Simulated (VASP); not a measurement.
## Si53P (a cell with a defect): single point with PBE

The system is Si53P (a cell with a defect).

```
P Si
1.0
     0.00000    8.16555    8.16555
     8.16555    0.00000    8.16555
     8.16555    8.16555    0.00000
P Si
1 53
Direct
  0.16667 0.16667 0.16667
  0.16667 0.16667 0.50000
  0.16667 0.16667 0.83333
  0.16667 0.50000 0.16667
  0.16667 0.50000 0.50000
  0.16667 0.50000 0.83333
  0.16667 0.83333 0.16667
  0.16667 0.83333 0.50000
  0.16667 0.83333 0.83333
  0.50000 0.16667 0.16667
  0.50000 0.16667 0.50000
  0.50000 0.16667 0.83333
  0.50000 0.50000 0.16667
  0.50000 0.50000 0.50000
  0.50000 0.50000 0.83333
  0.50000 0.83333 0.16667
  0.50000 0.83333 0.50000
  0.50000 0.83333 0.83333
  0.83333 0.16667 0.16667
  0.83333 0.16667 0.50000
  0.83333 0.16667 0.83333
  0.83333 0.50000 0.16667
  0.83333 0.50000 0.50000
  0.83333 0.50000 0.83333
  0.83333 0.83333 0.16667
  0.83333 0.83333 0.50000
  0.83333 0.83333 0.83333
  0.25000 0.25000 0.25000
  0.25000 0.25000 0.58333
  0.25000 0.25000 0.91667
  0.25000 0.58333 0.25000
  0.25000 0.58333 0.58333
  0.25000 0.58333 0.91667
  0.25000 0.91667 0.25000
  0.25000 0.91667 0.58333
  0.25000 0.91667 0.91667
  0.58333 0.25000 0.25000
  0.58333 0.25000 0.58333
  0.58333 0.25000 0.91667
  0.58333 0.58333 0.25000
  0.58333 0.58333 0.58333
  0.58333 0.58333 0.91667
  0.58333 0.91667 0.25000
  0.58333 0.91667 0.58333
  0.58333 0.91667 0.91667
  0.91667 0.25000 0.25000
  0.91667 0.25000 0.58333
  0.91667 0.25000 0.91667
  0.91667 0.58333 0.25000
  0.91667 0.58333 0.58333
  0.91667 0.58333 0.91667
  0.91667 0.91667 0.25000
  0.91667 0.91667 0.58333
  0.91667 0.91667 0.91667
```

The cell isn't the ideal one: grid = ENCUT=600 dk=0.35 cell=3x3x3 ISMEAR=0 SIGMA=0.05 LREAL=Auto EDIFF=1e-07.

```json
{
  "Program": "VASP 6.6.1",
  "Task": "single point",
  "Functional": "PBE",
  "Potentials or basis": "VASP PAW PBE potentials, release 64 (P, Si)",
  "Cutoff": "600 eV",
  "k mesh": "2 × 2 × 2",
  "Occupations": "gaussian, width 0.05 eV",
  "Spin": "no spin polarisation",
  "Further INCAR settings": "LREAL = Auto; ALGO = Fast; EDIFF = 1e-07; NBANDS = 126"
}
```

```yaml
Pressure: 0.8 GPa
Largest_force: 0.231 eV/Å
Band_gap_on_the_k_mesh: none (metal or under the smearing width)
```

Forces on the atoms (eV/Å):
```
P    0.000  0.000  0.000
Si  -0.050 -0.050 -0.220
Si   0.050  0.050 -0.220
Si  -0.050 -0.220 -0.050
Si   0.013 -0.013 -0.013
Si   0.220  0.050 -0.050
Si   0.050 -0.220  0.050
Si   0.220 -0.050  0.050
Si   0.024 -0.024 -0.024
Si  -0.220 -0.050 -0.050
Si  -0.013  0.013 -0.013
Si   0.050  0.220 -0.050
Si  -0.013 -0.013  0.013
Si   0.013  0.013  0.013
Si   0.000  0.000  0.006
Si   0.050 -0.050  0.220
Si   0.000  0.006  0.000
Si  -0.006  0.000  0.000
Si  -0.220  0.050  0.050
Si  -0.050  0.220  0.050
Si  -0.024  0.024 -0.024
Si  -0.050  0.050  0.220
Si   0.006  0.000  0.000
Si   0.000 -0.006  0.000
Si  -0.024 -0.024  0.024
Si   0.000  0.000 -0.006
Si   0.024  0.024  0.024
Si   0.021  0.021  0.021
Si   0.000  0.000  0.222
Si  -0.021 -0.021  0.021
Si   0.000  0.222  0.000
Si  -0.222  0.000  0.000
Si  -0.024  0.024  0.024
Si  -0.021  0.021 -0.021
Si  -0.024  0.024  0.024
Si  -0.024  0.024  0.024
Si   0.222  0.000  0.000
Si   0.000 -0.222  0.000
Si   0.024 -0.024  0.024
Si   0.000  0.000 -0.222
Si   0.009  0.009  0.009
Si  -0.009 -0.009  0.009
Si   0.024  0.024 -0.024
Si  -0.009  0.009 -0.009
Si  -0.024 -0.024 -0.024
Si   0.021 -0.021 -0.021
Si   0.024 -0.024  0.024
Si   0.024 -0.024  0.024
Si   0.024  0.024 -0.024
Si   0.009 -0.009 -0.009
Si  -0.024 -0.024 -0.024
Si   0.024  0.024 -0.024
Si  -0.024 -0.024 -0.024
Si   0.000  0.000  0.000
```

Levels at points of the mesh, in eV from the Fermi level:
```
           k point  band 106  band 107  band 108  band 109  band 110  band 111
(0.00, 0.00, 0.00)     -0.68     -0.68     -0.68     -0.21      0.02      0.02
(0.50, 0.00, 0.00)     -1.18     -1.08     -1.08      0.14      0.33      0.33
(0.50, 0.50, 0.00)     -1.28     -1.21     -1.21      0.00      0.02      0.86
```

Wall time 24 min on 1 thread of Intel(R) Xeon(R) 6975P-C (Granite Rapids) (shared host), peak memory 1.8 GiB.
